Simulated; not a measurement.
## Ta$_{2}$Si: how the free axis answers a strain

Ta$_{2}$Si, I4/mcm, a = 6.193 Å, c = 5.083 Å. The structure is a Materials Project entry; whether it is the stable form wasn't checked. The program: PBE, PAW, 420 eV, Γ-centred 6×6×8 mesh on 12 atoms, Gaussian smearing 0.10 eV; no spin polarisation. Series: biaxial strain in the a-b plane, c and atoms relaxed; x is the strain in per cent. y is the change of c in per cent of 5.083 Å.

```
x (%) y (%)
 -2.0      ?
 -1.0   1.08
  0.0   0.00
  1.0  -0.84
  2.0  -1.55
```

Q: Fit y = c1 x + c2 x² to the other rows, say what c1 measures, and predict the missing y.

A: Least squares on the rows shown. y = −0.9700 x + 0.1000 x². With no stress along c, c1 = −2C13/C33 = -0.970. At x = -2.0 the fit asked for gives 2.34 %. The run gave 2.12 %, so the fit is 0.22 % too high, 6 % of the span of the series, against an rms of 0.02 % on the fitted rows. The row lies outside the fitted range. With a term in x³ added, a fit to the same known rows (none to spare) predicts 2.51 %, further off still.

Spin–orbit coupling is left out, which can shift energies with elements as heavy as these.

Wall-clock times with 12 atoms in the input, where recorded: PBE single point, 48 s on one thread of Intel Xeon at 2.7 GHz; PBE cell relaxation (4 runs), 4.5 to 5.1 min each on one thread of AMD EPYC 7R43 (Zen 3). Each time covers all that its run computed. The hosts were shared, so the times are rough. The program was a development build.
